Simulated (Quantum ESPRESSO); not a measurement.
The system is SiC (Moissanite 3C).

```
Si C
1.0
     0.00000    2.17900    2.17900
     2.17900    0.00000    2.17900
     2.17900    2.17900    0.00000
Si C
1 1
Direct
  0.00000 0.00000 0.00000
  0.75000 0.75000 0.75000
```

Base run:

- Program: Quantum ESPRESSO 7.5
- Functional: PBE
- Potentials or basis: GBRV 1.5 PBE
- Cutoff: 612 eV
- Density cutoff: 4898 eV
- k mesh: 8 × 8 × 8, shifted
- Occupations: fermi-dirac, width 0.05 eV
- Spin: no spin polarisation

Its results: pressure 3.0 GPa; electronic dielectric tensor (diagonal) 6.94.

Q: After a change of settings the same cell gave: pressure 0.5 GPa; electronic dielectric tensor (diagonal) 7.09. Which change was it?
A. functional from PBE to LDA; potentials or basis from GBRV 1.5 PBE to GBRV 1.5 LDA
B. functional from PBE to BLYP
C. functional from PBE to AM05

A: C.

AM05 binds more tightly than PBE, so the same cell stands under less pressure.

Caveats: the cell is more than 3 GPa from zero pressure, which shifts response properties (some runs); the potentials were made for another functional, which shifts forces and pressure (some runs).

Cost: 6 timed runs behind this (inputs of 2 atoms) needed 40 to 44 s of wall time each (median 42 s), on one thread of Arm Neoverse V1. The hosts were shared, so the times are rough.
